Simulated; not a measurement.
## Relaxation: Sr₂Si

Run with:

```bash
dft run input.yaml --threads 2 --pin off --max-ram 3584MiB --backend cpu --events-out ev --progress --plain --runs-dir out
```

Input:

```yaml
crystal:
  lattice:
    - [8.185105, 0.0, 0.0]
    - [0.0, 5.194975, 0.0]
    - [0.0, 0.0, 9.604663]
  atoms:
    - { symbol: Sr, position: [0.847, 0.25, 0.077] }
    - { symbol: Sr, position: [0.653, 0.75, 0.577] }
    - { symbol: Sr, position: [0.347, 0.25, 0.423] }
    - { symbol: Sr, position: [0.153, 0.75, 0.923] }
    - { symbol: Sr, position: [0.981, 0.25, 0.675] }
    - { symbol: Sr, position: [0.519, 0.75, 0.175] }
    - { symbol: Sr, position: [0.481, 0.25, 0.825] }
    - { symbol: Sr, position: [0.019, 0.75, 0.325] }
    - { symbol: Si, position: [0.246, 0.25, 0.103] }
    - { symbol: Si, position: [0.254, 0.75, 0.603] }
    - { symbol: Si, position: [0.746, 0.25, 0.397] }
    - { symbol: Si, position: [0.754, 0.75, 0.897] }
  symmetry: { tolerance: 0.0003 }
kpoints:
  mp_grid: { grid: [4, 6, 3], shift: [0, 0, 0] }
magnetization:
  spin_polarized: false
scf:
  occupations: { method: fermi_dirac }
  lower_state_search: "off"
hamiltonian:
  pseudopotentials: { kind: paw }
  xc: r2scan
basis:
  ecutwfc: 500
  fft_grid_basis: typed
relax:
  max_steps: 80
output:
  forces: true
  stress: true
  eigenvalues: true
  bader: true
  populations: true
  elf: true
  write_potential: true
  volumetric_format: npy
  dos:
    e_range: [-12, 8]
    de: 0.05
    projected: { site_lists: { Si: [Si], Sr: [Sr] } }
checkpoint:
  read: saved_state
```

Origin of the cell: a database entry, scaled a little.

The smearing width isn't typed, so it takes its default of 0.1 eV.

The saved state is a converged single point of the same cell.

Steps:

```json
{"step": "1", "ΔF (meV/atom)": "0.0", "max force component (eV/Å)": "0.063", "SCF iterations": "6", "step was": "accepted"}
{"step": "2", "ΔF (meV/atom)": "-0.5", "max force component (eV/Å)": "0.029", "SCF iterations": "5", "step was": "accepted"}
{"step": "3", "ΔF (meV/atom)": "-0.6", "max force component (eV/Å)": "0.015", "SCF iterations": "6", "step was": "accepted"}
{"step": "4", "ΔF (meV/atom)": "-0.6", "max force component (eV/Å)": "0.005", "SCF iterations": "5", "step was": "accepted"}
```

Step 1, with forces in eV/Å:

```xyz
12
Lattice="8.185 0.000 0.000 0.000 5.195 0.000 0.000 0.000 9.605" Properties=species:S:1:pos:R:3:forces:R:3 pbc="T T T" step=1
Sr    6.933    1.299    0.740    0.058    0.000    0.007
Sr    5.345    3.896    5.542   -0.058    0.000    0.007
Sr    2.840    1.299    4.063    0.058    0.000   -0.007
Sr    1.252    3.896    8.865   -0.058    0.000   -0.007
Sr    8.030    1.299    6.483   -0.004    0.000   -0.026
Sr    4.248    3.896    1.681    0.004    0.000   -0.026
Sr    3.937    1.299    7.924   -0.004    0.000    0.026
Sr    0.156    3.896    3.122    0.004    0.000    0.026
Si    2.014    1.299    0.989   -0.003    0.000   -0.063
Si    2.079    3.896    5.792    0.003    0.000   -0.063
Si    6.106    1.299    3.813   -0.003    0.000    0.063
Si    6.172    3.896    8.615    0.003    0.000    0.063
```

Step 2, with forces in eV/Å:

```xyz
12
Lattice="8.185 0.000 0.000 0.000 5.195 0.000 0.000 0.000 9.605" Properties=species:S:1:pos:R:3:forces:R:3 pbc="T T T" step=2
Sr    6.950    1.299    0.752    0.007    0.000    0.007
Sr    5.328    3.896    5.555   -0.007    0.000    0.007
Sr    2.858    1.299    4.050    0.007    0.000   -0.007
Sr    1.235    3.896    8.852   -0.007    0.000   -0.007
Sr    8.030    1.299    6.476    0.010    0.000   -0.029
Sr    4.248    3.896    1.674   -0.010    0.000   -0.029
Sr    3.937    1.299    7.931    0.010    0.000    0.029
Sr    0.155    3.896    3.129   -0.010    0.000    0.029
Si    2.014    1.299    0.968    0.008    0.000   -0.006
Si    2.079    3.896    5.771   -0.008    0.000   -0.006
Si    6.106    1.299    3.834    0.008    0.000    0.006
Si    6.171    3.896    8.636   -0.008    0.000    0.006
```

Step 3, with forces in eV/Å:

```xyz
12
Lattice="8.185 0.000 0.000 0.000 5.195 0.000 0.000 0.000 9.605" Properties=species:S:1:pos:R:3:forces:R:3 pbc="T T T" step=3
Sr    6.958    1.299    0.760    0.003    0.000   -0.004
Sr    5.320    3.896    5.562   -0.003    0.000   -0.004
Sr    2.866    1.299    4.042    0.003    0.000    0.004
Sr    1.227    3.896    8.845   -0.003    0.000    0.004
Sr    8.035    1.299    6.460    0.009    0.000    0.008
Sr    4.243    3.896    1.658   -0.009    0.000    0.008
Sr    3.942    1.299    7.947    0.009    0.000   -0.008
Sr    0.150    3.896    3.145   -0.009    0.000   -0.008
Si    2.013    1.299    0.964    0.015    0.000    0.000
Si    2.079    3.896    5.766   -0.015    0.000    0.000
Si    6.106    1.299    3.839    0.015    0.000    0.000
Si    6.172    3.896    8.641   -0.015    0.000    0.000
```

Step 4, with forces in eV/Å:

```xyz
12
Lattice="8.185 0.000 0.000 0.000 5.195 0.000 0.000 0.000 9.605" Properties=species:S:1:pos:R:3:forces:R:3 pbc="T T T" step=4
Sr    6.959    1.299    0.759   -0.003    0.000   -0.001
Sr    5.318    3.896    5.562    0.003    0.000   -0.001
Sr    2.867    1.299    4.043   -0.003    0.000    0.001
Sr    1.226    3.896    8.845    0.003    0.000    0.001
Sr    8.037    1.299    6.462    0.005    0.000    0.000
Sr    4.241    3.896    1.659   -0.005    0.000    0.000
Sr    3.944    1.299    7.945    0.005    0.000    0.000
Sr    0.148    3.896    3.143   -0.005    0.000    0.000
Si    2.019    1.299    0.963   -0.002    0.000    0.001
Si    2.074    3.896    5.765    0.002    0.000    0.001
Si    6.111    1.299    3.840   -0.002    0.000   -0.001
Si    6.167    3.896    8.642    0.002    0.000   -0.001
```

| Property | Result |
| --- | --- |
| Free energy lowered by | 0.6 meV/atom |
| Final pressure | -0.58 GPa |
| Relaxation steps listed | 4 |

Caveats: the SCF threshold is looser than advised for a stress; the relaxation held the start's symmetry, so the end may be a saddle point.

Time: 230 s of wall time on 2 CPU thread(s) of a shared host, from a saved density.
